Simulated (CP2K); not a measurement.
# FePt (Tetraferroplatinum) under changes of volume

One of the cells (13.796 Å³/atom); the others are scaled copies at fixed shape and fractional positions:

```
CELL_PARAMETERS angstrom
2.72350 0.00000 0.00000
0.00000 2.72350 0.00000
0.00000 0.00000 3.72000
ATOMIC_POSITIONS crystal
Pt 0.50000 0.50000 0.50000
Fe 0.00000 0.00000 0.00000
```

```yaml
Program: CP2K 2026.2
Functional: PBE
Potentials_or_basis: GTH_POTENTIALS Pt GTH-PBE-q18; POTENTIAL_UZH Fe GTH-PBE-q16; TZVP-MOLOPT-SR-GTH, TZVP-MOLOPT-PBE-GTH basis
Density_cutoff: 6803 eV
k_mesh: 10 × 10 × 7
Occupations: fermi-dirac, width 0.05 eV
Spin: collinear spin, ferromagnetic start
Starting_moments: "[0.0, 3.0] μB"
```

```tsv
volume (Å³/atom)	energy over the lowest point (meV/atom)	pressure (GPa)	moment (μB per cell)
12.969	?	?	?
13.245	38.48	15.1	3.30
13.521	17.15	9.8	3.34
13.796	4.64	5.0	3.38
14.072	0.00	0.7	3.42
14.348	2.25	-3.0	3.46
14.624	10.44	-6.3	3.51
```

**Question.** What does the run at 12.969 Å³/atom give?

**Answer.** Energy over the lowest point 69.26 meV/atom; pressure 21.2 GPa; moment 3.26 μB per cell.

Worked out: A Birch-Murnaghan fit of order 3 (a polynomial in V^(-2/3)) to the other rows has its minimum at 14.12 Å³/atom with B0 = V·E''(V) = 200 GPa and B' = 5.7 at fixed shape and positions, which overstates the stiffness. It gives 70.03 meV/atom at 12.969 Å³/atom, against the run's 69.26, and -dE/dV = 21.5 GPa, against 21.2. A straight line through the other rows of the moment, of slope 0.15 μB per Å³/atom, extrapolates to 3.26 μB, against the run's 3.26.

Energies are extrapolated to zero smearing.

Caveats: the basis of atomic orbitals isn't converged, which shifts pressures, moduli and gaps.

Cost: 7 timed runs behind this (PBE single point; inputs of 2 atoms) took 1.8 to 4.5 min of wall time each (median 2.8 min), on 2 threads of AMD EPYC 9R45 (Zen 5). Launch command: `OMP_NUM_THREADS=2 cp2k.psmp -i fept_eos.inp -o fept_eos.out`. The hosts were shared, so the times are rough.
